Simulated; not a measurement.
This session for an equation of state with a fit of Bi₂Te₃, space group R3m with the program, Python API holds a mistake.

Run as a notebook:

**Cell 1**
```python
import dft as az
from ase.eos import EquationOfState
from ase.units import GPa
import numpy as np
```

**Cell 2**
```python
vectors0 = np.array([
    [2.2085, 1.275078, 9.946667],
    [-2.2085, 1.275078, 9.946667],
    [0.0, -2.550156, 9.946667],
])
sites = [
    ('Bi', (0.188, 0.188, 0.188)),
    ('Bi', (0.598, 0.598, 0.598)),
    ('Te', (0.389, 0.389, 0.389)),
    ('Te', (0.8, 0.8, 0.8)),
    ('Te', (0.0, 0.0, 0.0)),
]


def crystal_on(cell):
    crystal = az.Crystal(lattice=az.Lattice.of(cell))
    for symbol, position in sites:
        crystal = crystal.atom(symbol, position)
    return crystal

# uniform scaling of the cell
volumes, energies, pressures = [], [], []
for scale in np.linspace(0.88, 1.12, 7):
    cell = vectors0 * scale ** (1 / 3)
    base = (
        crystal_on(cell).calculation()
        .occupations('fixed')
        .functional('lda')
        .basis(500)
        .kpoints(6, 6, 6)
        .stress()
    )
    rep = base.run(threads=1).report
    volumes.append(abs(np.linalg.det(cell)) / len(sites))
    energies.append(rep['free_energy_ev'] / len(sites))
    pressures.append(np.trace(rep['stress_gpa']) / 3)
    print(f'V = {volumes[-1]:8.4f} A^3/atom  F = {energies[-1]:.5f} eV/atom  P = {pressures[-1]:8.3f} GPa')
```
Output:
```text
RunWarning: iter 1: σ=0 fill of 39 bands saw a band overlap (occupied 11.2662 eV > unoccupied 11.1920 eV) — on an unconverged iterate often a transient of an unconverged empty band; one that stands at the close is told there (band_overlap_at_count); if the [...]
RunWarning: the bands overlap at the fill by count (39 filled at each k-point of a channel): the highest filled level, 11.305076 eV at k-index 10, stands 0.1114 eV over the lowest empty one, 11.193629 eV at k-index 3, so that a fill of the lowest levels lies [...]
V =  29.5785 A^3/atom  F = -8930.56055 eV/atom  P =    6.178 GPa
V =  30.9229 A^3/atom  F = -8930.59774 eV/atom  P =    2.817 GPa
V =  32.2674 A^3/atom  F = -8930.60980 eV/atom  P =    0.160 GPa
V =  33.6119 A^3/atom  F = -8930.60198 eV/atom  P =   -1.940 GPa
V =  34.9564 A^3/atom  F = -8930.57848 eV/atom  P =   -3.595 GPa
V =  36.3008 A^3/atom  F = -8930.54264 eV/atom  P =   -4.893 GPa
V =  37.6453 A^3/atom  F = -8930.49715 eV/atom  P =   -5.908 GPa
```

**Cell 3**
```python
eos = EquationOfState(volumes, energies, eos='sj')
v0, e0, bulk = eos.fit()
print(f'V0 = {v0:.4f} A^3/atom, E0 = {e0:.5f} eV/atom, B = {bulk / GPa:.1f} GPa')
eos.plot('eos.png')
```
Output:
```text
V0 = 32.3595 A^3/atom, E0 = -8930.60984 eV/atom, B = 55.8 GPa
<Axes: title={'center': 'sj: E: -8930.610 eV, V: 32.360 Å$^3$, B: 55.831 GPa'}, xlabel='volume [Å$^3$]', ylabel='energy [eV]'>
```

The session ran to its end, but the result can't be trusted. Why?

The fault: fixed occupations, though the bands overlap at this level of theory. Mended:

```diff
--- before
+++ after
@@
         crystal_on(cell).calculation()
-        .occupations('fixed')
+        .occupations('fermi_dirac', width=0.1)
         .functional('lda')
```

The cells in order, each with its output:

(earlier cells as before)

**Cell 2**
```python
vectors0 = np.array([
    [2.2085, 1.275078, 9.946667],
    [-2.2085, 1.275078, 9.946667],
    [0.0, -2.550156, 9.946667],
])
sites = [
    ('Bi', (0.188, 0.188, 0.188)),
    ('Bi', (0.598, 0.598, 0.598)),
    ('Te', (0.389, 0.389, 0.389)),
    ('Te', (0.8, 0.8, 0.8)),
    ('Te', (0.0, 0.0, 0.0)),
]


def crystal_on(cell):
    crystal = az.Crystal(lattice=az.Lattice.of(cell))
    for symbol, position in sites:
        crystal = crystal.atom(symbol, position)
    return crystal

# uniform scaling of the cell
volumes, energies, pressures = [], [], []
for scale in np.linspace(0.88, 1.12, 7):
    cell = vectors0 * scale ** (1 / 3)
    base = (
        crystal_on(cell).calculation()
        .occupations('fermi_dirac', width=0.1)
        .functional('lda')
        .basis(500)
        .kpoints(6, 6, 6)
        .stress()
    )
    rep = base.run(threads=1).report
    volumes.append(abs(np.linalg.det(cell)) / len(sites))
    energies.append(rep['free_energy_ev'] / len(sites))
    pressures.append(np.trace(rep['stress_gpa']) / 3)
    print(f'V = {volumes[-1]:8.4f} A^3/atom  F = {energies[-1]:.5f} eV/atom  P = {pressures[-1]:8.3f} GPa')
```
Output:
```text
V =  29.5785 A^3/atom  F = -8930.56569 eV/atom  P =    6.236 GPa
V =  30.9229 A^3/atom  F = -8930.60345 eV/atom  P =    2.894 GPa
V =  32.2674 A^3/atom  F = -8930.61621 eV/atom  P =    0.249 GPa
V =  33.6119 A^3/atom  F = -8930.60917 eV/atom  P =   -1.844 GPa
V =  34.9564 A^3/atom  F = -8930.58648 eV/atom  P =   -3.499 GPa
V =  36.3008 A^3/atom  F = -8930.55143 eV/atom  P =   -4.802 GPa
V =  37.6453 A^3/atom  F = -8930.50666 eV/atom  P =   -5.824 GPa
```

**Cell 3**
```python
eos = EquationOfState(volumes, energies, eos='sj')
v0, e0, bulk = eos.fit()
print(f'V0 = {v0:.4f} A^3/atom, E0 = {e0:.5f} eV/atom, B = {bulk / GPa:.1f} GPa')
eos.plot('eos.png')
```
Output:
```text
V0 = 32.4123 A^3/atom, E0 = -8930.61632 eV/atom, B = 55.2 GPa
<Axes: title={'center': 'sj: E: -8930.616 eV, V: 32.412 Å$^3$, B: 55.219 GPa'}, xlabel='volume [Å$^3$]', ylabel='energy [eV]'>
```

Reading the output:
- Total energies depend on the potentials; only differences at equal settings carry meaning.
- Shape and fractional positions are held along the curve, so the bulk modulus is an upper value where they are free to relax.
- The mesh is modest for a metal, so energies can be off by several to tens of meV an atom and pressures by half a GPa or more; differences at equal mesh fare better.
- Pressure is positive in compression.
- Spin-orbit coupling, which matters for elements this heavy, is left out.
- The starting cell is as deposited in a crystallographic database; the results hold for this polymorph, which needn't be the stable one.
- Processor time in the engine: 2.1 min on 1 thread of Intel(R) Xeon(R) Processor @ 2.30GHz, on a shared host, peak memory 0.72 GiB.
